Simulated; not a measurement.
AlP (F-43m), random displacements

Theory: DFT PBE, scalar-relativistic, plane waves, PAW. Settings: plane waves to 420 eV, k-mesh 6×6×6 (Γ-centred), Gaussian smearing 0.05 eV. No spin polarisation. Energies are free energies at this smearing, counted from the undisturbed cell; pressure is positive in compression.

Zero of the scan (relaxed at this level):

```
CELL_PARAMETERS angstrom
5.50680 0.00000 0.00000
0.00000 -5.50680 0.00000
0.00000 0.00000 -5.50680
ATOMIC_POSITIONS crystal
Al 0.00000 0.00000 0.00000
Al 0.50000 0.50000 0.00000
Al 0.50000 0.00000 0.50000
Al 0.00000 0.50000 0.50000
P 0.75000 0.75000 0.75000
P 0.25000 0.25000 0.75000
P 0.25000 0.75000 0.25000
P 0.75000 0.25000 0.25000
```

The atoms are displaced (Å, in the unstrained cell):

```tsv
atom	ux	uy	uz
Al1	0.334	-0.166	0.005
Al2	-0.135	-0.113	-0.082
Al3	0.237	0.227	0.032
Al4	0.247	0.044	-0.014
P5	-0.133	0.212	-0.135
P6	-0.012	0.018	0.102
P7	-0.203	-0.257	0.100
P8	-0.335	0.035	-0.009
```

Strain (Voigt, engineering shear): (0.0199, 0.0212, -0.0003, -0.0031, 0.0032, -0.0079).

Task: What are the energy change, the stress and the forces?

Result: ΔE = 439.8 meV/atom; stress (xx, yy, zz, yz, xz, xy; compression positive) (-2.13, 2.39, 3.85, -8.18, -1.65, 1.61) GPa; gap on the mesh 0.15 eV.
```csv
atom,Fx (eV/Å),Fy,Fz
Al1,-5.24,-2.22,2.05
Al2,-1.01,1.04,-0.21
Al3,-1.42,-0.25,-0.50
Al4,-3.30,-1.14,1.11
P5,2.63,-1.18,1.21
P6,2.49,0.26,-0.17
P7,3.02,4.25,-3.98
P8,2.83,-0.76,0.49
```

Cost: 1 run of about 0.63 core-minutes, on Arm Neoverse V2 (shared hosts).